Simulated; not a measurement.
Write the native input for the program that does the following.

```yaml
Task: band structure
Functional: PBEsol
Potentials_or_basis: JTH PAW
Cutoff: "1290 eV (not typed: the program's choice for these potentials)"
k_mesh: 10 × 10 × 6
Occupations: fermi-dirac, width 0.05 eV
Spin: no spin polarisation
Path: "[[\"G\", \"X\", \"S\", \"R\", \"A\", \"Z\", \"G\", \"Y\", \"X1\", \"A1\", \"T\", \"Y\"], [\"Z\", \"T\"]]"
Points_for_each_segment_of_the_path: 14
```

TiW:

```
W Ti
1.0
     1.59373   -2.25463    0.00000
     1.59373    2.25463    0.00000
     0.00000    0.00000    4.46812
W Ti
1 1
Direct
  0.50000 0.50000 0.50000
  0.00000 0.00000 0.00000
```

The cell comes from a database or a generator and needn't be the stable form of this composition.

These files were run (other wordings do the same):

input.yaml

```yaml
crystal:
  lattice:
    - [1.59372522, -2.2546343387, 0.0]
    - [1.59372522, 2.2546343387, 0.0]
    - [0.0, 0.0, 4.4681168022]
  atoms:
    - { symbol: W, position: [0.5, 0.5, 0.5] }
    - { symbol: Ti, position: [0.0, 0.0, 0.0] }
hamiltonian:
  xc: pbesol
  pseudopotentials: { kind: paw, source: jth, xc_functional: pbe }
kpoints:
  mp_grid: { grid: [10, 10, 6] }
  band_path:
    path:
      - [[0.0, 0.0, 0.0], [0.3749150209, 0.3749150209, 0.0], [0.0, 0.5, 0.0], [0.0, 0.5, 0.5], [0.3749150209, 0.3749150209, 0.5], [0.0, 0.0, 0.5], [0.0, 0.0, 0.0], [-0.5, 0.5, 0.0], [-0.3749150209, 0.6250849791, 0.0], [-0.3749150209, 0.6250849791, 0.5], [-0.5, 0.5, 0.5], [-0.5, 0.5, 0.0]]
      - [[0.0, 0.0, 0.5], [-0.5, 0.5, 0.5]]
    npoints: 14
scf:
  occupations: { method: fermi_dirac, width: 0.05 }
  n_extra_bands: 6
output:
  forces: true
  stress: true
  eigenvalues: true
  fatbands: false
  write_density: true
  write_potential: true
  elf: true
  volumetric_format: npy
```

Potentials or basis: JTH PAW.

Run with:

```bash
$ dft run input.yaml --threads 2 --pin off --max-ram 5632MiB --backend cpu --events-out ev --progress --plain --runs-dir out
```

It gave:

```yaml
Pressure: -4.8 GPa
Band_gap_on_the_k_mesh: none (metal or under the smearing width)
```

Caveat: spin-orbit coupling is left out, which moves the levels of the heavy elements.

It took 31 s on 2 threads of Intel(R) Xeon(R) Processor @ 2.50GHz (Skylake/Cascade Lake) (shared host), peak memory 0.69 GiB.
